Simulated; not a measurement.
# EuNiGe₃

The computed numbers are results of PBE+U (U_eff = 6 eV on Eu 4f), scalar-relativistic (collinear spin) in a plane-wave PAW code at 420 eV, Γ-centred 8×8×8 mesh, 0.05 eV Gaussian smearing; PAW files: the program's generated set soft_2.

```
Eu Ge Ni
1.0
    -2.19122    2.19122    4.98696
     2.19122   -2.19122    4.98696
     2.19122    2.19122   -4.98696
Eu Ge Ni
1 3 1
Direct
  0.99989 0.99989 0.00000
  0.24770 0.74770 0.50000
  0.74770 0.24770 0.50000
  0.58318 0.58318 0.00000
  0.34703 0.34703 0.00000
```

The chain of runs began from a structure of the Materials Project database, expanded in volume; all values here are this work's own. Such entries can be computed or ordered models and not known phases.

The geometry is fixed. Moments are started on Eu, Ni in several ways. Signs follow the order of those atoms.

The starts:
- ferromagnetic
- no spin polarisation
- ferrimagnetic in the cell, signs +-

(1) Which start ends lowest?

Answer:

(1) Lowest, alike within 0.5 meV/atom: ferromagnetic; ferrimagnetic in the cell, signs +-.

```json
{"start": "ferromagnetic", "largest typed moment (μB)": "7.59*", "ΔE (meV/atom)": "0.0", "gap on the mesh (eV)": "metal", "P (GPa)": "0.0", "final spin moments (μB)": "Eu 6.90"}
{"start": "no spin polarisation", "largest typed moment (μB)": "0.00", "ΔE (meV/atom)": "1874.8", "gap on the mesh (eV)": "metal", "P (GPa)": "-1.9", "final spin moments (μB)": "none"}
{"start": "ferrimagnetic in the cell, signs +-", "largest typed moment (μB)": "7.00*", "ΔE (meV/atom)": "0.0", "gap on the mesh (eV)": "metal", "P (GPa)": "0.0", "final spin moments (μB)": "Eu 6.90"}
```

A star marks runs that didn't start from the typed moments alone: they went on from the state of an earlier run.

These starts didn't keep their signs, so their names tell the start and not the end: ferrimagnetic in the cell, signs +-.

One antiparallel order alone stands against the parallel one, so the ranking is far from complete.

The atoms aren't at rest in: no spin polarisation (forces up to 0.19 eV/Å), so relaxing would lower that row.

The row without spin polarisation prices the pairing of the open shell's electrons, in one of several fillings that the shell can take under U, not a magnetic ordering energy.

Only orders that fit these small cells were tried, so the real crystal's order may be another.

Spin–orbit coupling is left out. Site moments are of spin, integrated over atomic spheres.

Both spin-polarised starts end in what appears to be the same solution, with 6.90 μB on Eu and no listed moment on Ni. Their equal energies therefore say nothing about a competition between parallel and antiparallel Eu–Ni order. The Eu moment is that expected of divalent Eu, whose half-filled 4f shell has maximum spin and essentially no orbital moment. Intra-atomic exchange holds this shell open, which is why forcing its electrons to pair is so costly. Nickel probably stays non-magnetic because its 3d states are largely filled and mixed with Ge p states, leaving too little weight at the Fermi level to sustain a moment.

The parallel Eu arrangement shouldn't be read as the ground state, since EuNiGe₃ is known to order antiferromagnetically at low temperature. With one Eu atom per primitive cell, translation makes all Eu moments parallel whatever the starting signs. The sign and range of the Eu–Eu coupling, presumably carried by the conduction electrons, thus remain untested.

Time and hardware: 5 of the runs behind this (inputs of 5 atoms) took 23 s to 2.1 min of wall time each (median 37 s), on 4 threads of Arm Neoverse V2. Of these: PBE+U single point (3 runs), 23 to 37 s each; PBE+U fixed-volume relaxation, 70 s. Launch command: `dft run input.yaml --threads 4 --pin off --max-ram 7168MiB --backend cpu --events-out ev --progress --plain --runs-dir out`. This isn't a like-for-like benchmark. The hosts were shared, so the times are rough. The program was a development build.
